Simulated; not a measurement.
Computed with DFT PBE, scalar-relativistic, plane waves, PAW. Settings: cutoff 420 eV, Γ-centred meshes spaced at most about 0.3 Å⁻¹, and about 0.25 Å⁻¹ or finer for metals (2π included), Gaussian smearing. No spin polarisation.

Temperature and zero-point effects are left out.

Problem. Order these relaxed structures of CuI by energy, lowest first, with the energy over the lowest of them.
A. Space group R-3m (No. 166), trigonal, a = 4.456 Å, c = 20.540 Å. Around Cu lie 1 I at 2.53 Å, 3 I at 2.72 Å and 3 Cu at 3.13 Å; I on its first site is surrounded by 2 Cu at 2.53 Å; I on its second site is surrounded by 6 Cu at 2.72 Å.
B. Space group Pm-3m (No. 221), cubic, a = 5.516 Å. Around Cu lie 4 I at 2.76 Å; I is surrounded by 4 Cu at 2.76 Å.
C. Space group P-3m1 (No. 164), trigonal, a = 4.177 Å, c = 7.997 Å. Cu has 4 I at 2.61–2.70 Å and 3 Cu at 2.79 Å; I has 4 Cu at 2.61–2.70 Å.

Solution. C (0 meV/atom), A (256 meV/atom), B (406 meV/atom). Counting I atoms around Cu (those within 1.25 times the shortest such distance or 1.15 times the sum of covalent radii): C has Cu 4; A has Cu 4; B has Cu 4. Origin: A, reached from a cell as deposited in COD; B, invented; C, reached from a Materials Project cell.

Weakly bound directions are ill-defined at this level, which has no dispersion term (P-3m1), and this can change margins and order among such cells. These runs have no spin–orbit coupling, which can matter for I. No Hubbard U is applied to the 3d shell of Cu. Cells relaxed within their symmetry can be saddle points. Some candidate types were left out of the draw beforehand, so a known form may be missing.
